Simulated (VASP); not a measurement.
Here is a VASP 6.6.1 calculation.

Contents of INCAR:

```
SYSTEM = CdTe
PREC = Accurate
ENCUT = 520
EDIFF = 1E-6
ISMEAR = 0
SIGMA = 0.05
LREAL = .False.
LASPH = .True.
NELM = 100
ALGO = Normal
ISIF = 2
LWAVE = .False.
LCHARG = .False.
GGA = PE
NBANDS = 16
```

File KPOINTS:

```
regular mesh
0
Gamma
  8 8 8
  0 0 0
```

POSCAR

```
CdTe
1.0
   -1.3460156550      2.6920313099      2.6920313099
    2.6920313099     -1.3460156550      2.6920313099
    2.6920313099      2.6920313099     -1.3460156550
Cd Te
1 1
Direct
    0.0000000000      0.0000000000      0.0000000000
    0.7500000000      0.7500000000      0.7500000000
```

Potentials or basis: VASP PAW PBE potentials, release 64 (Cd, Te).

Run with:

```bash
$ cat potpaw_PBE.64/Cd/POTCAR potpaw_PBE.64/Te/POTCAR > POTCAR
$ mpirun -np 1 vasp_std > vasp.out
```

(1) Predict the band gap on the k mesh.

(2) What does it give for the largest force?

(3) Predict the pressure.

## Answers

(1) 0.33 eV, indirect (least direct gap 0.52 eV).

(2) 46.121 eV/Å.

(3) 69.1 GPa.

Caveat: the pressure on the cell as given is tens of GPa; spin-orbit coupling is left out, which moves the levels of the heavy elements; forces of over 1 eV/Å show positions far from the minimum, so gaps and moduli don't describe the material at rest.

Time and hardware: the PBE single point behind this (2 atoms in its input) took 37 s (wall time) on one MPI rank of Intel Xeon Platinum 8488C (Sapphire Rapids). The host was shared with other jobs.
